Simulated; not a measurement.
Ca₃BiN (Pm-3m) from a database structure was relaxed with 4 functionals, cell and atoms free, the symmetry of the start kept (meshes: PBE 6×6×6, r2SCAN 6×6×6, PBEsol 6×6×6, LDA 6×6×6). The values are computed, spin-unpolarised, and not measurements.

The LDA result:
```cif
data_structure
_symmetry_space_group_name_H-M 'Pm-3m'
_symmetry_Int_Tables_number 221
_cell_length_a 4.7798
_cell_length_b 4.7798
_cell_length_c 4.7798
_cell_angle_alpha 90.000
_cell_angle_beta 90.000
_cell_angle_gamma 90.000
_cell_volume 109.20
loop_
_atom_site_label
_atom_site_type_symbol
_atom_site_symmetry_multiplicity
_atom_site_Wyckoff_symbol
_atom_site_fract_x
_atom_site_fract_y
_atom_site_fract_z
_atom_site_occupancy
Ca1 Ca 3 c 0.50000 0.00000 0.50000 1
Bi1 Bi 1 a 0.00000 0.00000 0.00000 1
N1 N 1 b 0.50000 0.50000 0.50000 1
```

The symmetry is Pm-3m (No. 221, cubic); conventional cell a = 4.780 Å, 21.84 Å³ an atom. Ca is surrounded by 2 N at 2.39 Å and 4 Bi at 3.38 Å; Bi is surrounded by 12 Ca at 3.38 Å; N is surrounded by 6 Ca at 2.39 Å.

Question: Order the functionals by the relaxed volume, smallest first.
A. PBEsol
B. LDA
C. r2SCAN
D. PBE

Answer: B (21.84 Å³/atom), A (22.75 Å³/atom), C (23.33 Å³/atom), D (23.70 Å³/atom).

Question: How does the cell change with PBE?

Answer: a = 4.912 Å; the volume differs by +8.5 % from LDA's. Around Ca lie 2 N at 2.46 Å and 4 Bi at 3.47 Å; around Bi lie 12 Ca at 3.47 Å; around N lie 6 Ca at 2.46 Å.

Question: How does the cell change with PBEsol?

Answer: a = 4.845 Å; the volume differs by +4.2 % from LDA's. Around Ca lie 2 N at 2.42 Å and 4 Bi at 3.43 Å; around Bi lie 12 Ca at 3.43 Å; around N lie 6 Ca at 2.42 Å.

Question: Held at the r2SCAN cell, what mean stress do LDA and PBE find, and does its sign point to their own minimum?

Answer: Yes. LDA -3.75 GPa, and its relaxed volume is -6.4 % from r2SCAN's; PBE +0.88 GPa, and its relaxed volume is +1.6 % from r2SCAN's. Compression counts positive, so a positive stress asks for a larger cell.

Wall-clock times with 5 atoms in the input: LDA single point, 1.4 s; PBE band structure, 2.3 s; PBE relaxation, 3.4 s; PBEsol relaxation, 4.9 s; LDA relaxation, 5.4 s; r2SCAN relaxation, 7.8 s. They ran on 4 threads of Arm Neoverse V2. Launch command: `dft run input.yaml --threads 4 --pin off --max-ram 5529MiB --backend cpu --events-out ev --progress --plain --runs-dir out`. The times give a sense of scale, and aren't a controlled comparison. The hosts were shared with other jobs. The program was a development build.
